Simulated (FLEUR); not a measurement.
# TbTl (Pm-3m) in FLEUR: single point with PBE

Aim: the single point of TbTl with PBE.

Program: FLEUR MaX-R8.1 (later development tree). These are calculated values, not measurements. Logs are shortened: lines on timing, memory, paths and dates and some standing lists are left out, and cuts for length are marked.

**1. The crystal as given**

Symmetry: Pm-3m, No. 221, cubic system. The conventional cell has a = 3.760 Å, b = 3.760 Å, c = 3.760 Å, α = 90.00°, β = 90.00°, γ = 90.00°. Tl (site symmetry m-3m) has 8 Tb at 3.26 Å as nearest neighbours. Tb (site symmetry m-3m) has 8 Tl at 3.26 Å as nearest neighbours.

**2. Single point, PBE, collinear spin, ferromagnetic start**

Contents of inp.xml:

```xml
<?xml version="1.0" encoding="UTF-8" standalone="no"?>
<fleurInput fleurInputVersion="0.39">
   <comment>
      TbTl                                                                                                
   </comment>
   <calculationSetup>
      <cutoffs Kmax="4.1" Gmax="12.7" GmaxXC="12.7" numbands="0"/>
      <scfLoop itmax="60" minDistance="0.00001" maxIterBroyd="15" imix="Anderson" alpha="0.05" precondParam="0.0" spinf="2.0" sdNocoIR="T"/>
      <coreElectrons ctail="T" frcor="F" kcrel="0" coretail_lmax="0"/>
      <xcFunctional name="pbe" relativisticCorrections="F"/>
      <magnetism jspins="2"/>
      <soc l_soc="F" theta="0.0" phi="0.0" spav="F"/>
      <expertModes spex="0" secvar="F"/>
      <geometryOptimization l_f="T" forcealpha="1.0" forcemix="BFGS" epsdisp="0.0005" epsforce="0.0002"/>
      <ldaU l_linMix="F" mixParam="0.05" spinf="1.0"/>
   </calculationSetup>
   <cell>
      <bzIntegration valenceElectrons="38.0" mode="hist" fermiSmearingEnergy="0.00183747">
         <kPointListSelection listName="default-1"/>
         <!-- k-points included here -->
         <xi:include xmlns:xi="http://www.w3.org/2001/XInclude" href="kpts.xml"> </xi:include>
      </bzIntegration>
      <!-- symmetry operations included here -->
      <xi:include xmlns:xi="http://www.w3.org/2001/XInclude" href="sym.xml"> </xi:include>
      <bulkLattice scale="1.0">
         <bravaisMatrix>
            <row-1>    7.1053702284959988     0.0000000000000000     0.0000000000000000</row-1>
            <row-2>    0.0000000000000000     7.1053702284959988     0.0000000000000000</row-2>
            <row-3>    0.0000000000000000     0.0000000000000000     7.1053702284959988</row-3>
         </bravaisMatrix>
      </bulkLattice>
   </cell>
   <atomSpecies>
      <species name="Thallium (Tl)" element="Tl" atomicNumber="81">
         <mtSphere radius="2.66" gridPoints="879" logIncrement="0.015"/>
         <atomicCutoffs lmax="10" lnonsphr="10"/>
         <electronConfig flipSpins="F">
            <coreConfig>(1s1/2) (2s1/2) (2p1/2) (2p3/2) (3s1/2) (3p1/2) (3p3/2) (4s1/2) (3d3/2) (3d5/2) (4p1/2) (4p3/2) (4d3/2) (4d5/2) (4f5/2) (4f7/2) (5s1/2)</coreConfig>
            <valenceConfig>(5p1/2) (5p3/2) (6s1/2) (5d3/2) (5d5/2) (6p1/2) (6p3/2)</valenceConfig>
            <stateOccupation state="(6p1/2)" spinUp="0.166667" spinDown="0.166667"/>
            <stateOccupation state="(6p3/2)" spinUp="0.333333" spinDown="0.333333"/>
         </electronConfig>
         <energyParameters s="6" p="6" d="5" f="5"/>
         <lo type="SCLO" l="1" n="5" eDeriv="0"/>
         <lo type="SCLO" l="1" n="5" eDeriv="1"/>
         <lo type="SCLO" l="0" n="6" eDeriv="2"/>
         <lo type="SCLO" l="2" n="5" eDeriv="2"/>
         <lo type="SCLO" l="3" n="5" eDeriv="2"/>
      </species>
      <species name="Terbium (T7.500" element="Tb" atomicNumber="65">
         <mtSphere radius="2.66" gridPoints="879" logIncrement="0.015"/>
         <atomicCutoffs lmax="10" lnonsphr="10"/>
         <electronConfig flipSpins="F">
            <coreConfig>(1s1/2) (2s1/2) (2p1/2) (2p3/2) (3s1/2) (3p1/2) (3p3/2) (4s1/2) (3d3/2) (3d5/2) (4p1/2) (4p3/2) (4d3/2) (4d5/2)</coreConfig>
            <valenceConfig>(5s1/2) (5p1/2) (5p3/2) (6s1/2) (4f5/2) (4f7/2)</valenceConfig>
            <stateOccupation state="(4f5/2)" spinUp="3.0" spinDown="0.8571428571429"/>
            <stateOccupation state="(4f7/2)" spinUp="4.0" spinDown="1.1428571428571"/>
         </electronConfig>
         <energyParameters s="6" p="5" d="5" f="4"/>
         <lo type="SCLO" l="0" n="5" eDeriv="0"/>
         <lo type="HELO" l="1" n="6" eDeriv="0"/>
         <lo type="HELO" l="1" n="6" eDeriv="1"/>
         <lo type="SCLO" l="2" n="5" eDeriv="2"/>
         <lo type="SCLO" l="3" n="4" eDeriv="2"/>
      </species>
   </atomSpecies>
   <atomGroups>
      <atomGroup species="Thallium (Tl)">
         <relPos label="                   1">1.000/2.000 1.000/2.000 1.000/2.000</relPos>
         <force calculate="T" relaxXYZ="TTT"/>
      </atomGroup>
      <atomGroup species="Terbium (T7.500">
         <relPos label="                   2">.0000000000 .0000000000 .0000000000</relPos>
         <force calculate="T" relaxXYZ="TTT"/>
      </atomGroup>
   </atomGroups>
   <output dos="F" band="F" slice="F">
      <checks vchk="F" cdinf="F"/>
      <bandDOS minEnergy="-.5*Htr" maxEnergy="0.5*Htr" sigma="0.015" storeEVData="T"/>
      <vacuumDOS vacdos="F" integ="F" star="F" nstars="0" locx1="0.0" locy1="0.0" locx2="0.0" locy2="0.0" nstm="0" tworkf="0.0"/>
      <unfoldingBand unfoldBand="F" supercellX="1" supercellY="1" supercellZ="1"/>
      <plotting iplot="0" polar="F">
         <plot TwoD="T" vec1="  1.0  0.0  0.0" vec2="  0.0  1.0  0.0" vec3="  0.0  0.0  1.0" zero="  0.0  0.0  0.0" file="plot"/>
      </plotting>
      <chargeDensitySlicing numkpt="0" minEigenval="0.0" maxEigenval="0.0" nnne="0" pallst="F"/>
      <specialOutput eonly="F"/>
      <moessbauerParams electricFieldGradient="T" isomerShift="T" coreHyperfine="T" valenceHyperfine="T"/>
      <magneticCircularDichroism mcd="F" energyLo="-10.0" energyUp="0.0"/>
   </output>
  <!-- We include the file relax.xml here to enable relaxations (see documentation) -->
  <xi:include xmlns:xi="http://www.w3.org/2001/XInclude" href="relax.xml"> <xi:fallback/> </xi:include>
</fleurInput>
```

Contents of crystal.txt:

```
TbTl
&input cartesian=F /
3.7600000000  0.0000000000  0.0000000000
0.0000000000  3.7600000000  0.0000000000
0.0000000000  0.0000000000  3.7600000000
1.8897261246
1.0 1.0 1.0

2
81 0.5000000000  0.5000000000  0.5000000000
65 0.0000000000  0.0000000000  0.0000000000 : 7.500

&kpt div1=7 div2=7 div3=7 gamma=T /
```

Potentials or basis: all-electron, FLAPW.

Started as:

```bash
$ inpgen -f crystal.txt -profile fastHighL
$ # inp.xml edited to the form shown
$ fleur_MPI
```

Standard output:

```text
Welcome to FLEUR        (www.flapw.de)
      MaX-Release 8.1          (www.max-centre.eu)

 ========== k-point set info ==========
 Selected k-point list: default-1
 k-point list type: mesh
 7 x 7 x 7
 Number of k points: 20

 ------------Calculation Setup---------------------------
 Number of MPI-tasks      :            1
 Number of PE/node        :            1
 Number of OMP-threads    :            1
 Most efficient MPI parallelization for:
           1           2           4           5          10          20
 Additional eigenvalue parallelization possible
 Number of basis functions:          507
 Approximate size of matrices (H+S) per k-point:         0.004 GB
 --------------------------------------------------------
 Iteration:     1   Distance:      48.99540438 me/bohr^3
 Iteration:     2   Distance:      42.55171515 me/bohr^3
 Iteration:     3   Distance:      18.58934218 me/bohr^3
 Iteration:     4   Distance:      41.14770386 me/bohr^3
 Iteration:     5   Distance:      36.43859381 me/bohr^3
 Iteration:     6   Distance:      34.58259536 me/bohr^3
 Iteration:     7   Distance:      13.30094611 me/bohr^3
 Iteration:     8   Distance:      18.86399869 me/bohr^3
 Iteration:     9   Distance:      23.89796658 me/bohr^3
 Iteration:    10   Distance:      23.63715915 me/bohr^3
[... 21 lines left out ...]
 Iteration:    32   Distance:       0.00464197 me/bohr^3
 Iteration:    33   Distance:       0.00499538 me/bohr^3
 Iteration:    34   Distance:       0.00570418 me/bohr^3
 Iteration:    35   Distance:       0.00278855 me/bohr^3
 Iteration:    36   Distance:       0.00157944 me/bohr^3
 Iteration:    37   Distance:       0.00037452 me/bohr^3
 Iteration:    38   Distance:       0.00006847 me/bohr^3
 Iteration:    39   Distance:       0.00002253 me/bohr^3
 Iteration:    40   Distance:       0.00003070 me/bohr^3
 Iteration:    41   Distance:       0.00000166 me/bohr^3

 ********************************************************************
 Run finished successfully
 Stop message:
   Structural relaxation: Done
 ********************************************************************
```

It took 4.4 min on 1 thread of Arm Neoverse V2, shared host; peak memory 0.08 GiB.

Results:

```yaml
Free_energy: -870974.3326 eV
Band_gap_on_the_k_mesh: none (metal or under the smearing width)
Net_moment: 6.08 μB per cell
Site_moments: Tl -0.02; Tb +5.89 μB
Valence_electrons_inside_the_program's_atomic_spheres: Tl 17.49; Tb 16.84 (radii Tl 2.66, Tb 2.66 bohr)
```

Levels at points of the mesh, in eV from the Fermi level:
Spin up:
| k point | band 19 | band 20 | band 21 | band 22 | band 23 | band 24 | band 25 | band 26 |
| --- | --- | --- | --- | --- | --- | --- | --- | --- |
| (0.00, 0.00, 0.00) | -4.21 | -3.26 | -0.38 | -0.38 | 3.34 | 3.34 | 3.34 | 3.95 |
Spin down:
| k point | band 14 | band 15 | band 16 | band 17 | band 18 | band 19 |
| --- | --- | --- | --- | --- | --- | --- |
| (0.00, 0.00, 0.00) | -0.22 | 0.06 | 0.06 | 0.06 | 0.56 | 0.56 |

Core levels (eV from the Fermi level):
| atom | levels |
| --- | --- |
| 1 Tl | 1s1/2 -85488.0, 2s1/2 -15205.0, 2p1/2 -14592.7, 2p3/2 -12526.6, 3s1/2 -3626.2, 3p1/2 -3350.7, 3p3/2 -2891.3, 4s1/2 -806.6, 3d3/2 -2437.9, 3d5/2 -2339.8, 4p1/2 -688.0, 4p3/2 -576.3, 4d3/2 -383.0, 4d5/2 -362.2, 4f5/2 -112.7, 4f7/2 -108.1, 5s1/2 -126.9 |
| 2 Tb | 1s1/2 -51805.2, 2s1/2 -8582.7, 2p1/2 -8155.3, 2p3/2 -7408.7, 3s1/2 -1904.7, 3p1/2 -1719.0, 3p3/2 -1565.0, 4s1/2 -379.3, 3d3/2 -1245.2, 3d5/2 -1211.6, 4p1/2 -306.5, 4p3/2 -272.1, 4d3/2 -152.3, 4d5/2 -146.1 |

Caveat: the magnetic or orbital state may not be the lowest; without U or exact exchange the f levels are misplaced, which can close gaps and shift moments and volumes. The state reached can hang on the start; a lower one may exist.
